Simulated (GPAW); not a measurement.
Runs of GPAW 26.7.0 on HgS. Symmetry: F-43m, No. 216, cubic system. The conventional cell has a = 5.852 Å, b = 5.852 Å, c = 5.852 Å, α = 90.00°, β = 90.00°, γ = 90.00°. Around Hg (site symmetry -43m) lie 4 S at 2.53 Å. S (site symmetry -43m) has 4 Hg at 2.53 Å as nearest neighbours. Measurements of this composition are mostly on another form, of space group No. 152.

```csv
task,level,potentials or basis,cell,k mesh,cutoff (eV),smearing,maxiter,kernel,eta,response ecut,domega0,other keys,mesh quality,gap on the mesh (eV),pressure (GPa)
electron localisation function,r2SCAN,"GPAW PAW data sets (gpaw-data 1.2.1), pw",as given,5 × 5 × 5,510,fermi-dirac 0.01 eV,150,-,-,-,-,-,coarse,none,(a)
energy-loss spectrum,LDA,"the program's PAW data sets (release 1.2.1) made for this functional, pw",volume scaled by 1.08,6 × 6 × 6,500,fermi-dirac 0.05 eV,80,RPA,0.5 eV,70 eV,0.1 eV,"several, not listed",not flagged,none,-
single point,PBE,"GPAW PAW data sets (gpaw-data 1.2.1), pw",as given,8 × 8 × 8,600,fermi-dirac 0.05 eV,150,-,-,-,-,-,not flagged,none,4.8
Fermi surface,r2SCAN+D4,"GPAW PAW data sets (gpaw-data 1.2.1), pw",as given,5 × 5 × 5,510,fermi-dirac 0.01 eV,150,-,-,-,-,-,coarse,none,2.6
Fermi surface,PBEsol+D4,"PAW data sets generated in the run's folder for this functional, pw",as given,5 × 5 × 5,510,fermi-dirac 0.01 eV,150,-,-,-,-,-,coarse,none,0.2
```

Alike in all rows: no spin polarisation.

Question: Estimate the missing entries.

Answer: (a) 3.3.

Caveats: some runs use coarse meshes; the cutoff is short for stress and forces, so pressures can be off by a GPa or more (some runs); the PAW data sets were made with another functional, which shifts forces and pressure a little (some runs); pairwise dispersion overbinds metals, which lowers pressure and volume (some runs); the highest transitions drop out of the frequency grid (some runs); the Lanczos chain is short for so many electrons, so humps in the spectrum may be artefacts (some runs).

A k mesh can miss the band edges, and the runs leave out spin-orbit coupling on Hg.

A gap of «none» marks a metal or a gap under the smearing width.

Cost: 5 timed runs behind this took 14 s to 3.6 min of wall time each (median 17 s), on one thread of various AMD EPYC, Arm Neoverse and Intel Xeon processors. Of these: PBE single point, 15 s. The hosts were shared with other jobs.
